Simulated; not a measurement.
**H2SeO4: what a change does to the field gradients**

Base: an entry of the Crystallography Open Database (COD), ions relaxed with PBE at fixed cell.

```xyz
28
Lattice="4.6233 0.0000 0.0000 0.0000 8.1807 0.0000 0.0000 0.0000 8.5416" Properties=species:S:1:pos:R:3 pbc="T T T"
H     0.8675    2.2349    2.5014
H     3.1791    1.8555    6.0402
H     1.4442    5.9458    6.7722
H     3.7558    6.3252    1.7694
H     3.4161    4.4259    4.1869
H     1.1045    7.8452    4.3547
H     3.5188    3.7548   -0.0839
H     1.2072    0.3355    8.6255
Se    0.8586    4.4057    3.2205
Se    3.1703    7.8653    5.3211
Se    1.4530    3.7750    7.4913
Se    3.7647    0.3154    1.0503
O     1.5794    2.9094    2.7779
O     3.8910    1.1810    5.7637
O     0.7323    5.2713    7.0487
O     3.0439    6.9997    1.4929
O     4.2927    3.9201    4.3730
O     1.9810    0.1703    4.1686
O     2.6423    4.2606    0.1022
O     0.3306    8.0104    8.4394
O     2.0845    5.2132    3.9349
O     4.3962    7.0579    4.6067
O     0.2271    2.9675    8.2057
O     2.5388    1.1228    0.3359
O     0.1615    5.1280    1.9370
O     2.4732    7.1430    6.6046
O     2.1501    3.0527    6.2078
O     4.4618    1.0377    2.3338
```

Atom numbers follow the list; atoms alike are taken as one site, whose name carries the number of the first.

Level of theory: DFT, PBE, plane waves and PAW, scalar-relativistic, 420 eV cutoff, Γ-centred 5×3×3 k-points, Fermi–Dirac smearing 0.02 eV.

Gradients in 10²¹ V/m², for some of the sites:

| site | atoms | V_zz base | η base | V_zz variant | η variant |
| --- | --- | --- | --- | --- | --- |
| H4 | 4 | 2.50 | 0.17 | 2.50 | 0.17 |
| H5 | 5 | 2.23 | 0.17 | 2.26 | 0.17 |
| Se9 | 9 | -7.59 | 0.62 | -8.64 | 0.55 |
| Se10 | 10 | -7.59 | 0.62 | -7.55 | 0.62 |
| Se12 | 12 | -7.59 | 0.62 | -7.63 | 0.61 |
| O13 | 13 | 16.07 | 0.90 | 15.91 | 0.92 |
| O14 | 14 | 16.07 | 0.90 | 16.08 | 0.90 |
| O16 | 16 | 16.07 | 0.90 | 16.05 | 0.90 |
| O17 | 17 | 16.09 | 0.84 | 15.90 | 0.88 |
| O18 | 18 | 16.09 | 0.84 | 16.07 | 0.84 |
| O21 | 21 | 18.68 | 0.15 | 17.39 | 0.15 |
| O22 | 22 | 18.68 | 0.15 | 18.67 | 0.15 |
| O25 | 25 | 18.61 | 0.14 | 18.60 | 0.14 |
| O26 | 26 | 18.61 | 0.14 | 18.60 | 0.15 |

Q: Which change was made?
A. atom 21 (O) moved by 0.05 Å along (-0.032, -0.038, 0.009) Å
B. volume scaled by 1.03, ions relaxed
C. z stretched by 3 %, ions relaxed
D. equal xy, yz and zx engineering shear strains of +4 %, ions relaxed

A: A. It leaves 28 symmetry-distinct sites where the base has 7; another option leaves as many, so the size and sign of the changes have to decide. The largest change of V_zz is on O21, from 18.68 to 17.39. In per cent, |V_zz| changes by 0 to +1 on H, 0 to +14 on Se, -7 to 0 on O (all sites that start above 0.5). The table leaves out 10 of the 24 sites, with |V_zz| up to 18.69; their tensors move by 0.03 at most along any direction. The statements above cover all sites.

For the variant: The atoms aren't relaxed after the move (largest force 1.7 eV/Å).

Cost: 5 timed runs behind this (inputs of 28 atoms) needed 35 s to 2 min of wall time each (median 55 s), on 4 threads of Arm Neoverse V2. Launch command: `dft run input.yaml --threads 4 --pin off --max-ram 8192MiB --backend cpu --events-out ev --progress --plain --runs-dir out`. The hosts were shared with other jobs. The program was a development build.
